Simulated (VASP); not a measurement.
Wanted: the native input for a VASP 6.6.1 run.

| Item | Value |
| --- | --- |
| Task | single point |
| Functional | PBE |
| Potentials or basis | VASP PAW PBE potentials, release 64 (Sc_sv, H) |
| Cutoff | 520 eV |
| k mesh | 10 × 10 × 10 |
| Occupations | fermi-dirac, width 0.05 eV |
| Spin | no spin polarisation |
| Further INCAR settings | ALGO = Normal; EDIFF = 1e-07; NBANDS = 14 |

The structure of ScH2 lies in POSCAR:

```
ScH2
1.0
    0.0000000000      2.3915750000      2.3915750000
    2.3915750000      0.0000000000      2.3915750000
    2.3915750000      2.3915750000      0.0000000000
Sc H
1 2
Direct
    0.0000000000      0.0000000000      0.0000000000
    0.7500000000      0.7500000000      0.7500000000
    0.2500000000      0.2500000000      0.2500000000
```

These files were run (other wordings do the same):

INCAR

```
PREC = Accurate
ENCUT = 520
EDIFF = 1E-7
ISMEAR = -1
SIGMA = 0.05
LREAL = F
LASPH = T
NELM = 60
ALGO = Normal
ISIF = 2
LWAVE = F
LCHARG = F
GGA = PE
NBANDS = 14
```

KPOINTS

```
Automatic mesh
0
Gamma
  10 10 10
```

Potentials or basis: VASP PAW PBE potentials, release 64 (Sc_sv, H).

Run with:

```sh
$ cat potpaw_PBE.64/Sc_sv/POTCAR potpaw_PBE.64/H/POTCAR > POTCAR
$ mpirun -np 1 vasp_std > vasp.out
```

Results of the run:

```yaml
Pressure: -0.3 GPa
Band_gap_on_the_k_mesh: none (metal or under the smearing width)
```

Run time: 14 s on 1 thread of Intel(R) Xeon(R) 6975P-C (Granite Rapids) (shared host), peak memory 0.15 GiB.
